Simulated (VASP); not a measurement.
# SiB6 (Pm-3m) in VASP: settings compared

Aim: see how the results for SiB6 move with the level of theory and the settings. Levels: PBE+TS, RPBE+D3(BJ). Tasks: density of states.

Everything below comes from runs of VASP 6.6.1. Logs are shortened: lines on timing, memory, paths and dates and some standing lists are left out, and cuts for length are marked.

## Step 1: The crystal as given

The structure is cubic, space group Pm-3m (No. 221). Conventional cell: a = 4.130 Å, b = 4.130 Å, c = 4.130 Å, α = 90.00°, β = 90.00°, γ = 90.00°. Si (site symmetry m-3m) is surrounded by 24 B at 3.05 Å. B (site symmetry 4mm) is surrounded by 5 B at 1.69 to 1.73 Å.

## Step 2: Density of states, PBE+TS

File run.py:

```python
from ase.calculators.vasp import Vasp
from ase.dft.dos import DOS
from ase.spacegroup import crystal

atoms = crystal(
    ['Si', 'B'],
    basis=[[0.0, 0.0, 0.0], [0.5, 0.5, 0.79]],
    spacegroup=221,
    setting=1,
    cellpar=[4.13, 4.13, 4.13, 90.0, 90.0, 90.0],
    primitive_cell=True,
)
calc = Vasp(
    directory='calc',
    xc='pbe',
    pp='PBE',
    setups='gw',
    prec='Accurate',
    encut=600,
    ediff=1e-06,
    ismear=0,
    sigma=0.05,
    lreal=False,
    lasph=True,
    nelm=80,
    algo='Normal',
    isif=2,
    lwave=False,
    lcharg=False,
    ivdw=2,
    lorbit=10,
    kpts=[7, 7, 7],
    gamma=True,
)
atoms.calc = calc

print('energy (eV):', atoms.get_potential_energy())
print('free energy (eV):', atoms.get_potential_energy(force_consistent=True))
print('forces (eV/A):')
print(atoms.get_forces())
print('stress (eV/A^3, Voigt):', atoms.get_stress())
print('Fermi level (eV):', calc.get_fermi_level())
dos = DOS(calc, width=0.2, window=(-10, 10), npts=201)
print('E - E_F (eV), DOS (1/eV)')
for e, g in zip(dos.get_energies(), dos.get_dos()):
    print(f'{e:8.3f} {g:10.4f}')
```

Potentials or basis: VASP PAW PBE potentials, release 64 (Si_GW, B_GW).

Launch:

```sh
> python run.py
```

The program printed:

```text
energy (eV): -43.85157692
free energy (eV): -43.85157692
forces (eV/A):
[[ 0.          0.          0.        ]
 [ 0.          0.          2.64672355]
 [-0.         -0.         -2.64672355]
 [ 2.64672355 -0.         -0.        ]
 [-2.64672355  0.          0.        ]
 [-0.          2.64672355 -0.        ]
 [ 0.         -2.64672355  0.        ]]
stress (eV/A^3, Voigt): [ 0.009406  0.009406  0.009406  0.       -0.       -0.      ]
Fermi level (eV): 5.01351982
E - E_F (eV), DOS (1/eV)
 -10.000     1.4924
  -9.900     2.1289
  -9.800     2.3417
  -9.700     1.9547
  -9.600     1.4954
  -9.500     1.3984
[... 193 lines left out ...]
   9.900     0.0000
  10.000     0.0000
```

It took 39 s on 1 thread of Intel Xeon Platinum 8488C (Sapphire Rapids), shared host; peak memory 0.21 GiB.

What came out:

```
Free energy                                           : -43.8516 eV
Pressure                                              : -1.5 GPa
Largest force                                         : 2.647 eV/Å
Band gap on the k mesh                                : 0.50 eV, indirect (least direct gap 1.51 eV)
Valence electrons inside the program's atomic spheres : Si 1.40; B 1.97
Hirshfeld charges                                     : Si +0.63; B -0.10 e
Dispersion energy per atom                            : -0.243 eV
```

Forces in eV/Å, atoms in the order of the input:
```
Si   0.000  0.000  0.000
B    0.000  0.000  2.647
B    0.000  0.000 -2.647
B    2.647  0.000  0.000
B   -2.647  0.000  0.000
B    0.000  2.647  0.000
B    0.000 -2.647  0.000
```

States per cell in windows of 0.5 eV (zero at the valence-band top; states under -8 eV left out):
```tsv
from (eV)	total	Si1_p	B2_p	B3_p	B4_p	B5_p	B6_p
-8.0	0.85	0.01	0.03	0.03	0.03	0.03	0.03
-7.5	0.86	0.01	0.03	0.03	0.03	0.03	0.03
-7.0	1.12	0.01	0.04	0.04	0.04	0.04	0.04
-6.5	0.89	0.01	0.04	0.04	0.04	0.04	0.04
-6.0	0.79	0.01	0.03	0.03	0.03	0.03	0.03
-5.5	0.71	0.01	0.03	0.03	0.03	0.03	0.03
-5.0	0.53	0.01	0.03	0.03	0.03	0.03	0.03
-4.5	1.02	0.03	0.06	0.06	0.06	0.06	0.06
-4.0	1.04	0.02	0.06	0.06	0.06	0.06	0.06
-3.5	1.25	0.04	0.08	0.08	0.08	0.08	0.08
-3.0	0.84	0.03	0.06	0.06	0.06	0.06	0.06
-2.5	2.25	0.04	0.18	0.18	0.18	0.18	0.18
-2.0	1.58	0.03	0.13	0.13	0.13	0.13	0.13
-1.5	1.96	0.01	0.21	0.21	0.21	0.21	0.21
-1.0	0.92	0.02	0.09	0.09	0.09	0.09	0.09
-0.5	0.13	0.00	0.01	0.01	0.01	0.01	0.01
0.0	0.07	0.01	0.01	0.01	0.01	0.01	0.01
0.5	0.52	0.15	0.00	0.00	0.00	0.00	0.00
1.0	1.10	0.32	0.02	0.02	0.02	0.02	0.02
1.5	1.56	0.43	0.04	0.04	0.04	0.04	0.04
2.0	1.39	0.38	0.05	0.05	0.05	0.05	0.05
2.5	1.61	0.41	0.07	0.07	0.07	0.07	0.07
3.0	0.46	0.08	0.02	0.02	0.02	0.02	0.02
3.5	0.08	0.00	0.01	0.01	0.01	0.01	0.01
4.0	0.52	0.04	0.03	0.03	0.03	0.03	0.03
4.5	0.16	0.01	0.01	0.01	0.01	0.01	0.01
5.0	0.13	0.01	0.01	0.01	0.01	0.01	0.01
5.5	0.17	0.01	0.01	0.01	0.01	0.01	0.01
6.0	0.28	0.01	0.02	0.02	0.02	0.02	0.02
6.5	0.00	0.00	0.00	0.00	0.00	0.00	0.00
```

Caveat: an odd mesh through Γ misses points on the zone boundary, where band edges often lie; forces of over 1 eV/Å show positions far from the minimum, so gaps and moduli don't describe the material at rest.

## Step 3: Density of states, RPBE+D3(BJ) (atoms moved at random, drawn with an rms of 0.05 Å)

File run.py:

```python
from ase.calculators.vasp import Vasp
from ase.dft.dos import DOS
from ase.io import read

atoms = read('POSCAR')
calc = Vasp(
    directory='calc',
    xc='rpbe',
    pp='PBE',
    setups='recommended',
    prec='Accurate',
    encut=520,
    ediff=1e-07,
    ismear=-1,
    sigma=0.02,
    lreal=False,
    lasph=True,
    nelm=60,
    algo='Normal',
    isif=2,
    lwave=False,
    lcharg=False,
    ivdw=12,
    lorbit=10,
    kpts=[7, 7, 7],
    gamma=True,
)
atoms.calc = calc

print('energy (eV):', atoms.get_potential_energy())
print('free energy (eV):', atoms.get_potential_energy(force_consistent=True))
print('forces (eV/A):')
print(atoms.get_forces())
print('stress (eV/A^3, Voigt):', atoms.get_stress())
print('Fermi level (eV):', calc.get_fermi_level())
dos = DOS(calc, width=0.1, window=(-10, 10), npts=201)
print('E - E_F (eV), DOS (1/eV)')
for e, g in zip(dos.get_energies(), dos.get_dos()):
    print(f'{e:8.3f} {g:10.4f}')
```

File POSCAR:

```
SiB6
1.0
    4.1300000000      0.0000000000      0.0000000000
    0.0000000000      4.1300000000      0.0000000000
    0.0000000000      0.0000000000      4.1300000000
Si B
1 6
Direct
    0.0041980000     -0.0008170000      0.0153660000
    0.4859570000      0.5055420000      0.8040050000
    0.4939630000      0.4893860000      0.2151270000
    0.4889110000      0.7895190000      0.5033760000
    0.8030470000      0.4939370000      0.4871050000
    0.4895050000      0.2081810000      0.4982750000
    0.2131590000      0.5008320000      0.4981260000
```

Potentials or basis: VASP PAW PBE potentials, release 64 (Si, B).

Launch:

```sh
> python run.py
```

The program printed:

```text
energy (eV): -45.40580642
free energy (eV): -45.40581338
forces (eV/A):
[[ 0.1245458   0.00402731  0.25128765]
 [ 0.91701817 -0.61552742  0.99213049]
 [ 0.41476771  0.88803644 -3.16660741]
 [ 0.96589857  2.6018845  -0.13064182]
 [ 0.42956876  0.28412427  0.8911326 ]
 [ 0.68793076 -2.9078871   0.92737783]
 [-3.53972976 -0.254658    0.23532065]]
stress (eV/A^3, Voigt): [ 0.05798469  0.05422747  0.05765378  0.01598433 -0.00696243 -0.00533181]
Fermi level (eV): 5.21041966
E - E_F (eV), DOS (1/eV)
 -10.000     2.7687
  -9.900     3.2289
  -9.800     1.6410
  -9.700     0.7748
  -9.600     1.5237
  -9.500     2.0879
[... 193 lines left out ...]
   9.900     0.0000
  10.000     0.0000
```

INCAR:

```text
ENCUT = 520.000000
SIGMA = 0.020000
EDIFF = 1.00e-07
ALGO = Normal
GGA = RP
PREC = Accurate
ISIF = 2
ISMEAR = -1
LORBIT = 10
NELM = 60
IVDW = 12
LASPH = .TRUE.
LCHARG = .FALSE.
LWAVE = .FALSE.
LREAL = .FALSE.
```

Run time: 2.2 min. Hardware: 1 thread of Intel Xeon Platinum 8488C (Sapphire Rapids), shared host; peak memory 0.29 GiB.

Results:

```
Free energy                                           : -45.4058 eV
Pressure                                              : -9.1 GPa
Largest force                                         : 3.557 eV/Å
Band gap on the k mesh                                : 0.23 eV, indirect (least direct gap 1.08 eV)
Valence electrons inside the program's atomic spheres : Si 1.37; B 2.02, 2.15, 2.07, 2.00, 2.09, 2.18
Dispersion energy per atom                            : -0.776 eV
```

Forces in eV/Å, atoms in the order of the input:
```
Si   0.125  0.004  0.251
B    0.917 -0.616  0.992
B    0.415  0.888 -3.167
B    0.966  2.602 -0.131
B    0.430  0.284  0.891
B    0.688 -2.908  0.927
B   -3.540 -0.255  0.235
```

Stress tensor (GPa, compression positive):
```
-9.29  0.85  1.12
 0.85 -8.69 -2.56
 1.12 -2.56 -9.24
```

States per cell in windows of 0.5 eV (zero at the valence-band top; states under -8 eV left out):
```csv
from (eV),total,Si1_p,B7_p,B3_p,B6_p,B4_p,B2_p
-8.0,1.08,0.01,0.05,0.05,0.04,0.04,0.04
-7.5,0.81,0.01,0.04,0.03,0.03,0.03,0.03
-7.0,1.27,0.01,0.06,0.06,0.05,0.05,0.05
-6.5,0.53,0.00,0.04,0.04,0.03,0.03,0.03
-6.0,0.99,0.01,0.06,0.05,0.04,0.04,0.04
-5.5,0.45,0.01,0.02,0.02,0.03,0.03,0.02
-5.0,0.86,0.03,0.06,0.05,0.05,0.05,0.05
-4.5,1.00,0.01,0.08,0.08,0.07,0.06,0.06
-4.0,1.37,0.04,0.09,0.09,0.09,0.09,0.08
-3.5,0.76,0.03,0.06,0.06,0.05,0.05,0.05
-3.0,1.72,0.04,0.16,0.16,0.14,0.13,0.13
-2.5,1.96,0.04,0.16,0.16,0.17,0.17,0.17
-2.0,1.31,0.02,0.13,0.13,0.11,0.11,0.14
-1.5,1.71,0.02,0.16,0.16,0.20,0.20,0.18
-1.0,0.58,0.01,0.05,0.05,0.06,0.06,0.06
-0.5,0.10,0.00,0.01,0.01,0.01,0.01,0.01
0.0,0.10,0.02,0.00,0.00,0.00,0.00,0.00
0.5,0.76,0.22,0.01,0.01,0.01,0.01,0.01
1.0,1.61,0.44,0.04,0.04,0.04,0.04,0.03
1.5,1.24,0.32,0.04,0.04,0.04,0.04,0.04
2.0,1.59,0.41,0.07,0.07,0.07,0.06,0.06
2.5,1.16,0.29,0.04,0.04,0.05,0.05,0.06
3.0,0.26,0.03,0.01,0.01,0.01,0.01,0.02
3.5,0.25,0.02,0.01,0.01,0.01,0.01,0.02
4.0,0.42,0.03,0.02,0.02,0.02,0.02,0.03
4.5,0.04,0.00,0.00,0.00,0.00,0.00,0.00
5.0,0.16,0.01,0.01,0.01,0.01,0.01,0.01
5.5,0.24,0.02,0.01,0.01,0.02,0.02,0.02
6.0,0.14,0.00,0.01,0.01,0.01,0.01,0.01
6.5,0.00,0.00,0.00,0.00,0.00,0.00,0.00
```

Caveat: the PAW data sets were made with another functional, which shifts forces and pressure a little; an odd mesh through Γ misses points on the zone boundary, where band edges often lie.
